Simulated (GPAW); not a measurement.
The system is Cs2InAgCl6.

```
Cs In Ag Cl
1.0
     0.00000    5.23450    5.23450
     5.23450    0.00000    5.23450
     5.23450    5.23450    0.00000
Cs In Ag Cl
2 1 1 6
Direct
  0.75000 0.75000 0.75000
  0.25000 0.25000 0.25000
  0.00000 0.00000 0.00000
  0.50000 0.50000 0.50000
  0.76021 0.76021 0.23979
  0.23979 0.23979 0.76021
  0.76021 0.23979 0.76021
  0.23979 0.76021 0.76021
  0.23979 0.76021 0.23979
  0.76021 0.23979 0.23979
```

Program: GPAW 26.7.0. Alike in all runs: task single point; potentials or basis PAW data sets generated in the run's folder for this functional, pw; no spin polarisation; cell as given; k mesh 4 × 4 × 4; cutoff (eV) 600; smearing fermi-dirac 0.05 eV.

Task: Order these runs on this cell by their band gap on the k mesh, lowest first.
A. level PBEsol+U; U Ag d U = 2 eV
B. level PBEsol+U; U Ag d U = 8 eV
C. level PBEsol+U; U Ag d U = 4 eV
D. level PBEsol+U; U Ag d U = 6 eV
E. level PBEsol

Result: E (1.03 eV), A (1.33 eV), C (1.60 eV), D (1.83 eV), B (2.02 eV).

Caveats: spin-orbit coupling is left out, which moves the levels of the heavy elements.

Wall-clock times with 10 atoms in the input: PBEsol single point, 2.3 min; PBEsol+U single point (4 runs), 2.3 min each. They ran on one thread of Arm Neoverse V2. The times give a sense of scale, and aren't a controlled comparison. The hosts were shared, so the times are rough.
